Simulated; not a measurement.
Write the native input for the program that does the following.

| Item | Value |
| --- | --- |
| Task | relaxation of cell and atoms |
| Functional | revPBE |
| Dispersion | D3(BJ) |
| Potentials or basis | built-in PAW |
| Cutoff | 420 eV (not typed: the program's choice for these potentials) |
| k mesh | 7 × 7 × 4 |
| Occupations | fermi-dirac, width 0.05 eV |
| Spin | collinear spin, ferromagnetic start |
| Starting moments | [7.0, 0.0, 0.0, 0.0, 0.0] μB |

EuCd2Sb2:

```
CELL_PARAMETERS angstrom
4.74392 0.00000 0.00000
-2.37196 4.10836 0.00000
0.00000 0.00000 7.70452
ATOMIC_POSITIONS crystal
Eu 0.00000 0.00000 0.00000
Sb 0.33333 0.66667 0.24559
Sb 0.66667 0.33333 0.75441
Cd 0.33333 0.66667 0.63470
Cd 0.66667 0.33333 0.36530
```

The cell is a database's computed one.

One way to write it, as run:

input.yaml

```yaml
crystal:
  lattice:
    - [4.7439215846, 0.0, 0.0]
    - [-2.3719607923, 4.1083566058, 0.0]
    - [0.0, 0.0, 7.70451817]
  atoms:
    - { symbol: Eu, position: [0.0, 0.0, 0.0], spin: 7.0 }
    - { symbol: Sb, position: [0.3333333333, 0.6666666667, 0.24558791] }
    - { symbol: Sb, position: [0.6666666667, 0.3333333333, 0.75441209] }
    - { symbol: Cd, position: [0.3333333333, 0.6666666667, 0.63469581] }
    - { symbol: Cd, position: [0.6666666667, 0.3333333333, 0.36530419] }
hamiltonian:
  xc: revpbe
  pseudopotentials: { kind: paw }
  dispersion: d3bj
magnetization:
  spin_polarized: true
kpoints:
  mp_grid: { grid: [7, 7, 4] }
scf:
  occupations: { method: fermi_dirac, width: 0.05 }
output:
  forces: true
  stress: true
  eigenvalues: true
relax:
  f_tol: 0.01
  max_steps: 40
  cell: { stress_tol: 0.05 }
```

Potentials or basis: built-in PAW.

The run is started by

```console
$ dft run input.yaml --threads 2 --pin off --max-ram 5632MiB --backend cpu --events-out ev --progress --plain --runs-dir out
```

Results of the run:

```
Relaxed volume                         : 28.25 Å³/atom
Relaxed cell                           : a = 4.691 Å, b = 4.691 Å, c = 7.414 Å, α = 90.00°, β = 90.00°, γ = 120.00°
Space group after relaxing (to 0.05 Å) : P-3m1 (No. 164)
Energy gained by relaxing              : 15.7 meV/atom
Ionic steps                            : 6
Pressure after relaxing                : 0.0 GPa
Band gap on the k mesh                 : none (metal or under the smearing width)
Net moment                             : 6.97 μB per cell
Absolute moment                        : 7.14 μB per cell
Site moments                           : Eu +6.83; Sb -0.02; Cd +0.00 μB
```

Caveat: the plane-wave basis is chosen anew once the cell has moved, so the energies of steps on either side of that aren't comparable; spin-orbit coupling is left out, which moves the levels of the heavy elements; a cell with one magnetic atom can't hold antiferromagnetic order, which such compounds often take; without U or exact exchange the f levels are misplaced, which can close gaps and shift moments and volumes; pairwise dispersion overbinds metals, which lowers pressure and volume; the PAW data sets come from PBE, with cores solved anew for the run's functional, which leaves a small shift of forces and pressure.

Run time: 3.7 min on 2 threads of Arm Neoverse N1, on a shared host, peak memory 0.7 GiB.
